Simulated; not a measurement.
Input and steps of a relaxation of cell and atoms on a 6-atom cell of GeSe₂ (I-42d) from a materials database (a plane-wave code, LDA). The starting cell comes from a relaxation with PBE.

```yaml
crystal:
  lattice:
    - [-3.0212123797, 3.0212123797, 4.8514232825]
    - [3.0212123797, -3.0212123797, 4.8514232825]
    - [3.0212123797, 3.0212123797, -4.8514232825]
  atoms:
    - { symbol: Ge, position: [0.75, 0.25, 0.5] }
    - { symbol: Ge, position: [0.0, 0.0, 0.0] }
    - { symbol: Se, position: [0.6400251699, 0.625, 0.5150251699] }
    - { symbol: Se, position: [0.375, 0.8900251699, 0.0150251699] }
    - { symbol: Se, position: [0.875, 0.3599748301, 0.9849748301] }
    - { symbol: Se, position: [0.1099748301, 0.125, 0.4849748301] }
kpoints:
  mp_grid: { grid: [6, 6, 6] }
hamiltonian:
  xc: lda
scf:
  occupations: { method: fermi_dirac, width: 0.02 }
relax:
  f_tol: 0.005
  cell: {}
```

The trajectory has 7 recorded frames, each with positions in Å and forces in eV/Å. Some frames, the last among them, repeat a geometry solved again on a basis re-selected at its cell; pressure is positive in compression.

Step 1: energy 0.0 meV/atom from step 1, largest force component 0.311 eV/Å, pressure -3.52 GPa
```xyz
6
Lattice="-3.0212 3.0212 4.8514 3.0212 -3.0212 4.8514 3.0212 3.0212 -4.8514" Properties=species:S:1:pos:R:3:forces:R:3 pbc="T T T"
Ge    0.0000    3.0212    2.4257    0.0000    0.0000    0.0000
Ge    0.0000    0.0000    0.0000    0.0000    0.0000    0.0000
Se    1.5106    1.6014    3.6386    0.0000    0.3114    0.0000
Se    1.6014   -1.5106    6.0643    0.3114    0.0000    0.0000
Se    1.4198    4.5318    1.2129   -0.3114    0.0000    0.0000
Se    1.5106    1.4198   -1.2129    0.0000   -0.3114    0.0000
```

Step 2: energy -35.9 meV/atom from step 1, largest force component 0.025 eV/Å, pressure 0.00 GPa
```xyz
6
Lattice="-2.8842 2.8842 4.6221 2.8842 -2.8842 4.6221 2.8842 2.8842 -4.6221" Properties=species:S:1:pos:R:3:forces:R:3 pbc="T T T"
Ge    0.0000    2.8842    2.3111    0.0000    0.0000    0.0000
Ge    0.0000    0.0000    0.0000    0.0000    0.0000    0.0000
Se    1.4421    1.4191    3.4666    0.0000    0.0251    0.0000
Se    1.4191   -1.4421    5.7776    0.0251    0.0000    0.0000
Se    1.4652    4.3264    1.1555   -0.0251    0.0000    0.0000
Se    1.4421    1.4652   -1.1555    0.0000   -0.0251    0.0000
```

Step 3: energy -36.5 meV/atom from step 1, largest force component 0.014 eV/Å, pressure +0.02 GPa
```xyz
6
Lattice="-2.8765 2.8765 4.6645 2.8765 -2.8765 4.6645 2.8765 2.8765 -4.6645" Properties=species:S:1:pos:R:3:forces:R:3 pbc="T T T"
Ge    0.0000    2.8765    2.3323    0.0000    0.0000    0.0000
Ge    0.0000    0.0000    0.0000    0.0000    0.0000    0.0000
Se    1.4383    1.4182    3.4984    0.0000   -0.0136    0.0000
Se    1.4182   -1.4383    5.8306   -0.0136    0.0000    0.0000
Se    1.4583    4.3148    1.1661    0.0136    0.0000    0.0000
Se    1.4383    1.4583   -1.1661    0.0000    0.0136    0.0000
```

Step 4: energy -38.0 meV/atom from step 1, largest force component 0.043 eV/Å, pressure +0.04 GPa
```xyz
6
Lattice="-2.8273 2.8273 4.8014 2.8273 -2.8273 4.8014 2.8273 2.8273 -4.8014" Properties=species:S:1:pos:R:3:forces:R:3 pbc="T T T"
Ge    0.0000    2.8273    2.4007    0.0000    0.0000    0.0000
Ge    0.0000    0.0000    0.0000    0.0000    0.0000    0.0000
Se    1.4137    1.3723    3.6010    0.0000   -0.0431    0.0000
Se    1.3723   -1.4137    6.0017   -0.0431    0.0000    0.0000
Se    1.4550    4.2410    1.2003    0.0431    0.0000    0.0000
Se    1.4137    1.4550   -1.2003    0.0000    0.0431    0.0000
```

Step 5: energy -38.7 meV/atom from step 1, largest force component 0.020 eV/Å, pressure 0.00 GPa
```xyz
6
Lattice="-2.7728 2.7728 4.9238 2.7728 -2.7728 4.9238 2.7728 2.7728 -4.9238" Properties=species:S:1:pos:R:3:forces:R:3 pbc="T T T"
Ge    0.0000    2.7728    2.4619    0.0000    0.0000    0.0000
Ge    0.0000    0.0000    0.0000    0.0000    0.0000    0.0000
Se    1.3864    1.3120    3.6929    0.0000   -0.0200    0.0000
Se    1.3120   -1.3864    6.1548   -0.0200    0.0000    0.0000
Se    1.4608    4.1592    1.2310    0.0200    0.0000    0.0000
Se    1.3864    1.4608   -1.2310    0.0000    0.0200    0.0000
```

Step 6: energy -38.8 meV/atom from step 1, largest force component 0.003 eV/Å, pressure +0.01 GPa
```xyz
6
Lattice="-2.7666 2.7666 4.9279 2.7666 -2.7666 4.9279 2.7666 2.7666 -4.9279" Properties=species:S:1:pos:R:3:forces:R:3 pbc="T T T"
Ge    0.0000    2.7666    2.4640    0.0000    0.0000    0.0000
Ge    0.0000    0.0000    0.0000    0.0000    0.0000    0.0000
Se    1.3833    1.3025    3.6960    0.0000   -0.0034    0.0000
Se    1.3025   -1.3833    6.1599   -0.0034    0.0000    0.0000
Se    1.4642    4.1499    1.2320    0.0034    0.0000    0.0000
Se    1.3833    1.4642   -1.2320    0.0000    0.0034    0.0000
```

Step 7: energy -38.1 meV/atom from step 1, largest force component 0.004 eV/Å, pressure 0.00 GPa
```xyz
6
Lattice="-2.7666 2.7666 4.9279 2.7666 -2.7666 4.9279 2.7666 2.7666 -4.9279" Properties=species:S:1:pos:R:3:forces:R:3 pbc="T T T"
Ge    0.0000    2.7666    2.4640    0.0000    0.0000    0.0000
Ge    0.0000    0.0000    0.0000    0.0000    0.0000    0.0000
Se    1.3833    1.3025    3.6960    0.0000   -0.0038    0.0000
Se    1.3025   -1.3833    6.1599   -0.0038    0.0000    0.0000
Se    1.4642    4.1499    1.2320    0.0038    0.0000    0.0000
Se    1.3833    1.4642   -1.2320    0.0000    0.0038    0.0000
```

The walk took 6 steps, besides SCFs solved again on a fresh basis, and changed the volume by -14.8 %. The last SCF, on a fresh basis, lies 38.1 meV an atom below the first. At the end: it is tetragonal, I-42d (No. 122); a = 5.533 Å, c = 9.856 Å in the conventional setting, 25.15 Å³ an atom. Ge has 4 Se at 2.36 Å; Se has 2 Ge at 2.36 Å.

Command: `dft run input.yaml --threads 4 --pin off --max-ram 5529MiB --backend cpu --events-out ev --progress --plain --runs-dir out`. It took 68 s on 4 threads of Arm Neoverse N1 (shared host), load about 0.9 per core; peak host memory 0.61 GiB.

The values are computed, spin-unpolarised, and not measurements.
